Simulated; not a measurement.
The calculation used DFT PBE, scalar-relativistic, plane waves, PAW.

Settings: cutoff 420 eV, Γ-centred mesh 12×12×12 on the computed 4-atom cell, Gaussian smearing of 0.10 eV; no spin polarisation.

Structure with the computed forces (eV/Å) in the last three columns:

```xyz
4
Lattice="-2.3312 2.2958 5.0473 2.3312 -2.5614 5.1785 2.3312 2.5614 -5.1785" Properties=species:S:1:pos:R:3:forces:R:3 pbc="T T T" pressure_GPa=0.66
Na   -0.0067    2.3231    2.4709    0.0110    0.0580    0.0290
Na    2.3245   -0.0273    2.5764    0.0110   -0.0580   -0.0290
Na   -0.0620   -0.1328    5.1129    0.1500    0.0000    0.0000
In    0.0754    0.0000    0.0000   -0.1720    0.0000    0.0000
```

Stress tensor (GPa, compression positive):

```
0.80 0.00 0.00
0.00 0.86 0.48
0.00 0.48 0.30
```

Cost: the PBE single point behind this (4 atoms in its input) took 2.8 min of wall time on one thread (processor not recorded). The program was a development build.
